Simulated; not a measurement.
**SiO2: the effect of functional**

SiO2:

```
Si O
1.0
     5.18680    0.00000    0.00000
     0.00000    8.46472    0.00000
    -2.55106    0.00000    4.56164
Si O
4 8
Direct
  0.71090 0.56358 0.31432
  0.28910 0.06358 0.68568
  0.37758 0.43879 0.64761
  0.62242 0.93879 0.35239
  0.66648 0.75114 0.33402
  0.43629 0.96511 0.52376
  0.55918 0.51224 0.97359
  0.33352 0.25114 0.66598
  0.56371 0.46511 0.47624
  0.44082 0.01224 0.02641
  0.06137 0.52664 0.47094
  0.93863 0.02664 0.52906
```

The cell comes from a database or a generator and needn't be the stable form of this composition.

Alike in all runs:

```yaml
Program: an electronic-structure code
Task: projected density of states
Potentials_or_basis: built-in PAW
k_mesh: 6 × 3 × 6
Occupations: fermi-dirac, width 0.05 eV
Spin: no spin polarisation
```

| functional | cutoff | gap on the mesh (eV) | pressure (GPa) | largest force (eV/Å) |
| --- | --- | --- | --- | --- |
| LDA | 420 eV (not typed: the program's choice for these potentials) | 5.23 | -5.0 | 0.22 |
| PBEsol | 420 eV (not typed: the program's choice for these potentials) | 5.43 | -1.8 | 0.05 |
| r2SCAN | 500 eV (not typed: the program's choice for these potentials) | ? | ? | ? |

**Question.** What does the run with functional r2SCAN give?

**Answer.** gap on the mesh 6.01 eV; pressure -3.7 GPa; largest force 0.15 eV/Å.

Caveats: odd divisions of the mesh miss points on the zone boundary, where band edges often lie, so the gap on the mesh can be too wide; the PAW data sets come from PBE, with cores solved anew for the run's functional, which leaves a small shift of forces and pressure; the density of states is complete only up to the lowest level of the last band computed.

A k mesh can miss the band edges.

Cost: 3 timed runs behind this (inputs of 12 atoms) took 60 s to 1.8 min of wall time each, on 4 threads of Arm Neoverse V2. Launch command: `dft run input.yaml --threads 4 --pin off --max-ram 11264MiB --backend cpu --events-out ev --progress --plain --runs-dir out`. The hosts were shared with other jobs. The program was a development build.
